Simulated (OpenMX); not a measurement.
# C (P-1) in OpenMX: convergence with criterion

Aim: find how far criterion must go before the results for C settle, at PBE. This setting moves, with any that are tied to it; all else stays.

Program: OpenMX 3.8.5. These are calculated values, not measurements. Logs are shortened: lines on timing, memory, paths and dates and some standing lists are left out, and cuts for length are marked.

## Step 1: The cell of the first run

The typed cell holds 2 atoms: a = 2.522 Å, b = 2.522 Å, c = 2.522 Å, α = 60.00°, β = 60.00°, γ = 60.00°.

This isn't the form of C at room conditions, which is graphite.

The cell isn't the ideal one: atoms moved at random, drawn with an rms of 0.05 Å.

## Step 2: With criterion 1.0e-3

The input, C.dat:

```
System.CurrrentDirectory             ./
System.Name                          C
DATA.PATH                            ./DFT_DATA13
level.of.stdout                      1
level.of.fileout                     0
Species.Number                       1
<Definition.of.Atomic.Species
  C   C6.0-s2p2              C_PBE13
Definition.of.Atomic.Species>

Atoms.Number                         2
Atoms.SpeciesAndCoordinates.Unit     AU
<Atoms.SpeciesAndCoordinates
    1  C     5.0166990262    5.0058574760    5.1904940971   2.000  2.000
    2  C     3.3601155497    3.3641057255    3.3453916664   2.000  2.000
Atoms.SpeciesAndCoordinates>

Atoms.UnitVectors.Unit               AU
<Atoms.UnitVectors
     0.0000000000    3.3700808789    3.3700808789
     3.3700808789    0.0000000000    3.3700808789
     3.3700808789    3.3700808789    0.0000000000
Atoms.UnitVectors>

scf.XcType                           GGA-PBE
scf.SpinPolarization                 off
scf.ElectronicTemperature            580.226
scf.energycutoff                     300.0
scf.maxIter                          100
scf.EigenvalueSolver                 band
scf.Kgrid                            9 9 9
scf.Mixing.Type                      rmm-diisk
scf.Init.Mixing.Weight               0.05
scf.Min.Mixing.Weight                0.001
scf.Max.Mixing.Weight                0.3
scf.Mixing.History                   25
scf.Mixing.StartPulay                8
scf.criterion                        1.0e-3
scf.stress.tensor                    on
MD.Type                              nomd
```

Potentials or basis: OpenMX 2013 PBE set, C6.0-s2p2, grid cutoff 300 Ry.

Command:

```sh
> openmx C.dat -nt 1 > C.std
```

It took 48 s on 1 thread of AMD EPYC 7R43 (Zen 3), shared host; peak memory 0.24 GiB.

Results:

```yaml
Free_energy: -316.9991 eV
Pressure: 12.1 GPa
Largest_force: 3.307 eV/Å
Band_gap_on_the_k_mesh: 2.90 eV, indirect (least direct gap 3.04 eV)
```

## Step 3: With criterion 1.0e-4

C.dat, as its differences from that of step 2:

```diff
@@ -37,3 +37,3 @@
 scf.Mixing.StartPulay                8
-scf.criterion                        1.0e-3
+scf.criterion                        1.0e-4
 scf.stress.tensor                    on
```

Potentials or basis: OpenMX 2013 PBE set, C6.0-s2p2, grid cutoff 300 Ry.

Command:

```sh
> openmx C.dat -nt 1 > C.std
```

Wall time 47 s (1 thread of AMD EPYC 7R43 (Zen 3), shared host); peak memory 0.24 GiB.

Results:

* Free energy: -316.9991 eV
* Pressure: 12.1 GPa
* Largest force: 3.307 eV/Å
* Band gap on the k mesh: 2.90 eV, indirect (least direct gap 3.04 eV)

## Step 4: With criterion 1.0e-5

C.dat, as its differences from that of step 3:

```diff
@@ -37,3 +37,3 @@
 scf.Mixing.StartPulay                8
-scf.criterion                        1.0e-4
+scf.criterion                        1.0e-5
 scf.stress.tensor                    on
```

Command:

```sh
> openmx C.dat -nt 1 > C.std
```

Run time: 53 s. Hardware: 1 thread of AMD EPYC 7R43 (Zen 3), shared host; peak memory 0.24 GiB.

Results:

```yaml
Free_energy: -316.9991 eV
Pressure: 12.1 GPa
Largest_force: 3.307 eV/Å
Band_gap_on_the_k_mesh: 2.90 eV, indirect (least direct gap 3.04 eV)
```

## Step 5: With criterion 1.0e-6

C.dat, as its differences from that of step 4:

```diff
@@ -37,3 +37,3 @@
 scf.Mixing.StartPulay                8
-scf.criterion                        1.0e-5
+scf.criterion                        1.0e-6
 scf.stress.tensor                    on
```

Command:

```sh
> openmx C.dat -nt 1 > C.std
```

Run time: 51 s. Hardware: 1 thread of AMD EPYC 7R43 (Zen 3), shared host; peak memory 0.24 GiB.

Results:

```
Free energy            : -316.9991 eV
Pressure               : 12.1 GPa
Largest force          : 3.307 eV/Å
Band gap on the k mesh : 2.90 eV, indirect (least direct gap 3.04 eV)
```

## Step 6: With criterion 1.0e-7

C.dat, as its differences from that of step 5:

```diff
@@ -37,3 +37,3 @@
 scf.Mixing.StartPulay                8
-scf.criterion                        1.0e-6
+scf.criterion                        1.0e-7
 scf.stress.tensor                    on
```

Potentials or basis: OpenMX 2013 PBE set, C6.0-s2p2, grid cutoff 300 Ry.

Command:

```sh
> openmx C.dat -nt 1 > C.std
```

Wall time 50 s (1 thread of AMD EPYC 7R43 (Zen 3), shared host); peak memory 0.24 GiB.

Results:

```yaml
Free_energy: -316.9991 eV
Pressure: 12.1 GPa
Largest_force: 3.307 eV/Å
Band_gap_on_the_k_mesh: 2.90 eV, indirect (least direct gap 3.04 eV)
```

## Step 7: With criterion 1.0e-8

C.dat, as its differences from that of step 6:

```diff
@@ -37,3 +37,3 @@
 scf.Mixing.StartPulay                8
-scf.criterion                        1.0e-7
+scf.criterion                        1.0e-8
 scf.stress.tensor                    on
```

Command:

```sh
> openmx C.dat -nt 1 > C.std
```

Wall time 55 s (1 thread of AMD EPYC 7R43 (Zen 3), shared host); peak memory 0.24 GiB.

What came out:

```yaml
Free_energy: -316.9991 eV
Pressure: 12.1 GPa
Largest_force: 3.307 eV/Å
Band_gap_on_the_k_mesh: 2.90 eV, indirect (least direct gap 3.04 eV)
```

## Step 8: With criterion 1.0e-9

C.dat, as its differences from that of step 7:

```diff
@@ -37,3 +37,3 @@
 scf.Mixing.StartPulay                8
-scf.criterion                        1.0e-8
+scf.criterion                        1.0e-9
 scf.stress.tensor                    on
```

Command:

```sh
> openmx C.dat -nt 1 > C.std
```

Run time: 51 s. Hardware: 1 thread of AMD EPYC 7R43 (Zen 3), shared host; peak memory 0.24 GiB.

Results:

* Free energy: -316.9991 eV
* Pressure: 12.1 GPa
* Largest force: 3.307 eV/Å
* Band gap on the k mesh: 2.90 eV, indirect (least direct gap 3.04 eV)

## Step 9: With criterion 1.0e-10

C.dat, as its differences from that of step 8:

```diff
@@ -37,3 +37,3 @@
 scf.Mixing.StartPulay                8
-scf.criterion                        1.0e-9
+scf.criterion                        1.0e-10
 scf.stress.tensor                    on
```

Potentials or basis: OpenMX 2013 PBE set, C6.0-s2p2, grid cutoff 300 Ry.

Command:

```sh
> openmx C.dat -nt 1 > C.std
```

C.out:

```text
Required cutoff energy (Ryd) for 3D-grids = 300.0000
      Used cutoff energy (Ryd) for 3D-grids = 287.4213, 287.4213, 287.4213
  Num. of grids of a-, b-, and c-axes = 21, 21, 21

  Num.Grid1.    21
  Num.Grid2.    21
  Num.Grid3.    21

  Cell_Volume =     76.551017333745 (Bohr^3)
  GridVol     =      0.008265955872 (Bohr^3)
  Cell vectors (bohr) of the grid cell (gtv)
    gtv_a =  0.000000000000,  0.160480041852,  0.160480041852
    gtv_b =  0.160480041852,  0.000000000000,  0.160480041852
    gtv_c =  0.160480041852,  0.160480041852,  0.000000000000
    |gtv_a| =  0.226953051678
    |gtv_b| =  0.226953051678
    |gtv_c| =  0.226953051678

***********************************************************

***********************************************************
                  SCF history at MD= 1
***********************************************************

   SCF=   1  NormRD=  1.000000000000  Uele= -3.115464670132
   SCF=   2  NormRD=  0.875720421542  Uele= -3.124759863527
   SCF=   3  NormRD=  0.674557302226  Uele= -3.160168761240
   SCF=   4  NormRD=  0.459060000806  Uele= -3.195406104044
   SCF=   5  NormRD=  0.313514472113  Uele= -3.216679418213
   SCF=   6  NormRD=  0.214817862226  Uele= -3.229487640136
   SCF=   7  NormRD=  0.147637815389  Uele= -3.237153317198
   SCF=   8  NormRD=  0.101749248445  Uele= -3.241698657421
   SCF=   9  NormRD=  0.004848695544  Uele= -3.249075148949
   SCF=  10  NormRD=  0.000042183437  Uele= -3.247422362252
   SCF=  11  NormRD=  0.000003730230  Uele= -3.247417152615
   SCF=  12  NormRD=  0.000000375458  Uele= -3.247417823387
   SCF=  13  NormRD=  0.000000018150  Uele= -3.247417925624
   SCF=  14  NormRD=  0.000000001626  Uele= -3.247417920332
   SCF=  15  NormRD=  0.000000000240  Uele= -3.247417920683
   SCF=  16  NormRD=  0.000000000007  Uele= -3.247417920748

***********************************************************
        Total energy (Hartree) at MD = 1
***********************************************************

  Uele.         -3.247417920748

  Ukin.          8.504275110649
  UH0.        -355.816280671013
  UH1.           0.019600989556
  Una.          -5.830570116371
  Unl.          -1.075346897772
  Uxc0.         -1.964719551629
  Uxc1.         -1.964719551629
  Ucore.       346.478259974227
  Uhub.          0.000000000000
  Ucs.           0.000000000000
  Uzs.           0.000000000000
  Uzo.           0.000000000000
  Uef.           0.000000000000
  UvdW           0.000000000000
  Utot.        -11.649500713981

  Note:
[... 19 lines left out ...]
  (see also PRB 72, 045121(2005) for the energy contributions)

  Chemical potential (Hartree)       0.039062500000

***********************************************************
           Eigenvalues (Hartree) of SCF KS-eq.
***********************************************************

   Chemical Potential (Hatree) =   0.03906250000000
   Number of States            =   7.99999999999999
   Eigenvalues
              Up-spin           Down-spin

   kloop=0
   k1=  -0.44444 k2=  -0.44445 k3=  -0.44444

    1   -0.68053612612040  -0.68053612612040
    2   -0.53471212062655  -0.53471212062655
    3   -0.21032143568368  -0.21032143568368
    4   -0.14259161845478  -0.14259161845478
    5    0.21243624260805   0.21243624260805
    6    0.28795878788160   0.28795878788160
    7    0.37346354484702   0.37346354484702
    8    0.56613087943190   0.56613087943190
    9    0.82711432687099   0.82711432687099
   10    1.72094747132080   1.72094747132080
   [... 6 higher levels ...]

   kloop=1
   k1=  -0.44444 k2=  -0.44445 k3=  -0.33333

    1   -0.69572321210870  -0.69572321210870
    2   -0.49139429066615  -0.49139429066615
    3   -0.23189792143295  -0.23189792143295
    4   -0.17702939382135  -0.17702939382135
    5    0.21006390616411   0.21006390616411
    6    0.29894043247099   0.29894043247099
    7    0.40308352367270   0.40308352367270
    8    0.54122692740248   0.54122692740248
    9    0.80658779292791   0.80658779292791
   10    1.32274729195048   1.32274729195048
   [... 6 higher levels ...]

   [... 362 further k-points ...]

   kloop=364
   k1=   0.00000 k2=  -0.00000 k3=   0.00000

    1   -0.86830042176571  -0.86830042176571
    2   -0.11497566125033  -0.11497566125033
    3   -0.06528142560912  -0.06528142560912
    4   -0.00885762460866  -0.00885762460866
    5    0.10299925762439   0.10299925762439
    6    0.15648979311546   0.15648979311546
    7    0.21647299078992   0.21647299078992
    8    0.43411412838703   0.43411412838703
    9    0.95257468764074   0.95257468764074
   10    2.33135400316297   2.33135400316297
   [... 6 higher levels ...]

***********************************************************
                   Mulliken populations
***********************************************************

  Total spin moment (muB)   0.000000000

                    Up spin      Down spin     Sum           Diff
      1    C      2.000000000  2.000000000   4.000000000   0.000000000
      2    C      2.000000000  2.000000000   4.000000000   0.000000000

 Sum of MulP: up   =     4.00000 down          =     4.00000
              total=     8.00000 ideal(neutral)=     8.00000

  Decomposed Mulliken populations

    1    C          Up spin      Down spin     Sum           Diff
            multiple
  s           0    0.555840942  0.555840942   1.111681884   0.000000000
   sum over m      0.555840942  0.555840942   1.111681884   0.000000000
  s           1   -0.000237906 -0.000237906  -0.000475813   0.000000000
   sum over m     -0.000237906 -0.000237906  -0.000475813   0.000000000
   sum over m+mul  0.555603036  0.555603036   1.111206071   0.000000000
  px          0    0.479012516  0.479012516   0.958025033   0.000000000
  py          0    0.479058735  0.479058735   0.958117470   0.000000000
  pz          0    0.480113210  0.480113210   0.960226421   0.000000000
   sum over m      1.438184462  1.438184462   2.876368923   0.000000000
  px          1    0.002537068  0.002537068   0.005074136   0.000000000
  py          1    0.002474975  0.002474975   0.004949949   0.000000000
  pz          1    0.001200460  0.001200460   0.002400921   0.000000000
   sum over m      0.006212503  0.006212503   0.012425006   0.000000000
   sum over m+mul  1.444396964  1.444396964   2.888793929   0.000000000

    2    C          Up spin      Down spin     Sum           Diff
            multiple
  s           0    0.555840942  0.555840942   1.111681884   0.000000000
   sum over m      0.555840942  0.555840942   1.111681884   0.000000000
  s           1   -0.000237906 -0.000237906  -0.000475813   0.000000000
   sum over m     -0.000237906 -0.000237906  -0.000475813   0.000000000
   sum over m+mul  0.555603036  0.555603036   1.111206071   0.000000000
  px          0    0.479012516  0.479012516   0.958025033   0.000000000
  py          0    0.479058735  0.479058735   0.958117470   0.000000000
  pz          0    0.480113210  0.480113210   0.960226421   0.000000000
   sum over m      1.438184462  1.438184462   2.876368923   0.000000000
  px          1    0.002537068  0.002537068   0.005074136   0.000000000
  py          1    0.002474975  0.002474975   0.004949949   0.000000000
  pz          1    0.001200460  0.001200460   0.002400921   0.000000000
   sum over m      0.006212503  0.006212503   0.012425006   0.000000000
   sum over m+mul  1.444396964  1.444396964   2.888793929   0.000000000

***********************************************************
       xyz-coordinates (Ang) and forces (Hartree/Bohr)
***********************************************************

<coordinates.forces
  2
    1     C     2.65472   2.64899   2.74669   0.006941129403  0.014473951834 -0.062277265167
    2     C     1.77810   1.78021   1.77031  -0.006941129403 -0.014473951834  0.062277265167
coordinates.forces>

***********************************************************
       Fractional coordinates of the final structure
***********************************************************

     1      C     0.76847599998708   0.77169299999081   0.71690599999446
     2      C     0.49692900000864   0.49574499999695   0.50129799999086
```

It took 55 s on 1 thread of AMD EPYC 7R43 (Zen 3), shared host; peak memory 0.24 GiB.

Results:

- Free energy: -316.9991 eV
- Pressure: 12.1 GPa
- Largest force: 3.307 eV/Å
- Band gap on the k mesh: 2.90 eV, indirect (least direct gap 3.04 eV)

## Step 10: The series at a glance

| criterion | energy less the tightest run, at zero smearing (meV/atom) | SCF cycles | CPU time (s) | peak memory (GiB) |
| --- | --- | --- | --- | --- |
| 1.0e-3 | 0.00 | 11 | 48 | 0.24 |
| 1.0e-4 | 0.00 | 11 | 47 | 0.24 |
| 1.0e-5 | 0.00 | 11 | 53 | 0.24 |
| 1.0e-6 | 0.00 | 12 | 51 | 0.24 |
| 1.0e-7 | 0.00 | 14 | 50 | 0.24 |
| 1.0e-8 | 0.00 | 14 | 55 | 0.24 |
| 1.0e-9 | 0.00 | 15 | 51 | 0.24 |
| 1.0e-10 | 0.00 | 16 | 55 | 0.24 |

Against the tightest run, the energy stays within 1 meV/atom from 1.0e-3 on. The tightest run that finished is the yardstick and may itself not be fully converged.

Caveats: an odd mesh through Γ misses points on the zone boundary, where band edges often lie; the basis of atomic orbitals isn't converged, which shifts pressures, moduli and gaps.
